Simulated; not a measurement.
## HfRu: zone-centre modes under pressure

HfRu, Pm-3m, a = 3.209 Å. The structure is a COD entry; whether it is the stable form wasn't checked. The program: PBEsol, PAW, 420 eV, Γ-centred 14×14×14 mesh on 2 atoms, Fermi-Dirac smearing 0.15 eV; no spin polarisation. Cell and atoms are relaxed at each pressure with the symmetry kept; optical modes at Γ by linear response, in cm⁻¹, the highest.

| P (GPa) | V (Å³/atom) | ω1 |
| --- | --- | --- |
| 0 | 16.522 | 169.6 |
| 8 | 15.953 | 183.8 |
| 25 | 15.002 | ? |

**Question.** Get the mode's Grüneisen parameter γ = −d ln ω/d ln V from the other rows and predict the missing frequency.

**Answer.** ln(V/V0) = 0.0000, -0.0350, -0.0965; a line through ln(ω/ω0) of the 2 known rows gives ω1: γ = 2.297, predicted 211.7, computed 208.9. The miss is 1.3 %: γ isn't constant over this range. In a metal these frequencies hang on the mesh and smearing.

Spin–orbit coupling is left out, which can shift energies with elements as heavy as these.

Time and hardware: 3 timed runs behind this (PBEsol phonon) took 67 to 76 s of wall time each, on one thread of Arm Neoverse V2. The hosts were shared, and the program was a development build.
